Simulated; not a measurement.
Mo₃S₄, a database entry at a rescaled volume

```
CELL_PARAMETERS angstrom
4.63373 2.67529 3.65327
-4.63373 2.67529 3.65327
0.00000 -5.35057 3.65327
ATOMIC_POSITIONS crystal
Mo 0.21290 0.40550 0.55040
Mo 0.55040 0.21290 0.40550
Mo 0.40550 0.55040 0.21290
Mo 0.78710 0.59450 0.44960
Mo 0.44960 0.78710 0.59450
Mo 0.59450 0.44960 0.78710
S 0.21711 0.21711 0.21711
S 0.78289 0.78289 0.78289
S 0.38690 0.13180 0.73680
S 0.73680 0.38690 0.13180
S 0.13180 0.73680 0.38690
S 0.61310 0.86820 0.26320
S 0.26320 0.61310 0.86820
S 0.86820 0.26320 0.61310
```

Method: PBE, no spin polarisation; PAW, plane waves to 420 eV, 5×5×5 Γ-centred mesh, fermi-dirac occupations (width 0.1 eV), atoms fixed.

Question: Which atom feels the largest force, and which way?

Answer: The largest is on S7 (and as large on other atoms): 0.66 eV/Å, components (0.00, 0.00, 0.66). It makes 40° with the line to a nearest neighbour, Mo3 at 2.46 Å, pointing towards it.

Question: Which element gives electrons and which takes them?

Answer: Bader charges in e: Mo +1.01, S -0.78 to -0.68. In the mean Mo gives up most and S takes most.

Question: What do density and ELF say about some of the short contacts?

Answer: Mo–S at 2.44 Å: least valence density 0.53 e/Å³ and ELF 0.36 there. Mo–Mo at 2.72 Å: least valence density 0.43 e/Å³ and ELF 0.41 there. Both are smooth PAW fields, read partly inside the augmentation spheres.

Question: Metal or insulator?

Answer: It is a metal, with about 9.3 states/eV a cell as the mean within 0.25 eV of the Fermi level, mostly Mo d (70 %) and S p (25 %).

Question: What does the stress say?

Answer: The pressure is -1.5 GPa (compression positive), so with the atoms held at these fractions the cell would first shrink. The principal stresses -2.2, -1.2, -1.2 GPa differ, so its shape would change too.

Origin: a database entry at a rescaled volume. Caveats: many states at the Fermi level without spin polarisation, so a magnetic state may lie lower.

The run behind this (14 atoms in its input) took 3.2 min on one thread (processor not recorded). The program was a development build.
